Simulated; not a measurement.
Crystal: Ag.

```
Ag
1.0
    -1.65565    1.65565    1.65565
     1.65565   -1.65565    1.65565
     1.65565    1.65565   -1.65565
Ag
1
Direct
  0.00000 0.00000 0.00000
```

This isn't the form of Ag at room conditions, which is fcc.

```yaml
Program: an electronic-structure code
Task: relaxation of cell and atoms
Functional: HF
Potentials_or_basis: built-in PAW
Cutoff: "420 eV (not typed: the program's choice for these potentials)"
k_mesh: 6 × 6 × 6
Occupations: fermi-dirac, width 0.05 eV
Spin: no spin polarisation
```

At the start: volume 18.15 Å³/atom.

Problem. How do energy, volume and symmetry change on relaxing?

Solution. It ends after 7 steps and the volume is 22.47 Å³/atom (+23.8 %); space group Im-3m (No. 229, to 0.05 Å).

Step by step:
```
step  energy change (eV)  largest force (eV/Å)  volume (Å³)
   1              0.0000                0.0000        18.15
   2             -0.1180                0.0000        20.94
   3             -0.1282                0.0000        21.99
   4             -0.1284                0.0000        22.79
   5             -0.1400                0.0000        22.79
   6             -0.1416                0.0000        22.47
   7             -0.1406                0.0000        22.47
```

Final structure:
```
CELL_PARAMETERS angstrom
-1.77767 1.77767 1.77767
1.77767 -1.77767 1.77767
1.77767 1.77767 -1.77767
ATOMIC_POSITIONS crystal
Ag 0.00000 0.00000 0.00000
```

Caveat: the k mesh is coarse (spacing up to 0.45 Å⁻¹), so the values aren't converged, least of all with exact exchange; the volume moved by over 15 %; the plane-wave basis is chosen anew once the cell has moved, so the energies of steps on either side of that aren't comparable; the pressure holds a Pulay correction of +0.6 GPa for the finite cutoff; the PAW data sets come from PBE, with cores solved anew for the run's functional, which leaves a small shift of forces and pressure.

The HF cell relaxation behind this took 52 s of wall time on one NVIDIA H100 GPU, with 2 threads of AMD EPYC 7R13 (Zen 3). The host was shared, so the time is rough. The program was a development build.
